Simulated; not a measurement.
# AlWO$_{4}$: reading a single point

```yaml
crystal:
  lattice:
    - [4.55889, 2.86784, 0.00000]
    - [4.55889, -2.86784, 0.00000]
    - [0.18243, 0.00000, -4.56178]
  atoms:
    - { symbol: Al, position: [0.25900, 0.25900, 0.51420] }
    - { symbol: Al, position: [0.74100, 0.74100, 0.48580] }
    - { symbol: W, position: [0.77160, 0.22840, 0.00000] }
    - { symbol: W, position: [0.22840, 0.77160, 0.00000] }
    - { symbol: O, position: [0.39530, 0.90550, 0.69880] }
    - { symbol: O, position: [0.09450, 0.60470, 0.30120] }
    - { symbol: O, position: [0.60470, 0.09450, 0.30120] }
    - { symbol: O, position: [0.90550, 0.39530, 0.69880] }
    - { symbol: O, position: [0.11410, 0.11410, 0.22090] }
    - { symbol: O, position: [0.88590, 0.88590, 0.77910] }
    - { symbol: O, position: [0.40230, 0.40230, 0.80250] }
    - { symbol: O, position: [0.59770, 0.59770, 0.19750] }
```

Method: PBE, no spin polarisation; PAW, plane waves to 420 eV, 5×5×5 Γ-centred mesh, fermi-dirac occupations (width 0.1 eV), atoms fixed.

**Question.** What does the stress say?

**Answer.** The pressure is 6.7 GPa (compression positive), so with the atoms held at these fractions the cell would first expand. The principal stresses 6.2, 6.4, 7.4 GPa differ, so its shape would change too.

**Question.** Which atom feels the largest force, and which way?

**Answer.** The largest is on O9 (and as large on other atoms): 0.50 eV/Å, components (0.35, 0.00, -0.35). It makes 1° with the line to a nearest neighbour, Al1 at 1.92 Å, pointing towards it.

**Question.** Which orbitals make up the band edges?

**Answer.** Within 0.7 eV of the edges, the states project mainly on W d (72 %) and O p (23 %) below the gap and on W d (60 %) and O p (33 %) above it.

**Question.** Metal or insulator? Give the gap.

**Answer.** The gap is 1.13 eV, indirect (the least direct gap found is 1.17 eV).

**Question.** What do density and ELF say about some of the short contacts?

**Answer.** W–O at 1.91 Å: least valence density 1.08 e/Å³ and ELF 0.28 there. Al–O at 1.89 Å is left out, since its least density falls inside a PAW sphere. Both are smooth PAW fields, read partly inside the augmentation spheres.

Origin: a database entry at a rescaled volume. Caveats: no spin-orbit coupling, which can shift this gap by tenths of an eV.

It took 21 s on 1 thread of Intel(R) Xeon(R) Platinum 8488C (Sapphire Rapids) (shared host), peak memory 0.59 GiB, starting from a saved density. The time holds forces, stress, DOS, bands, ELF.
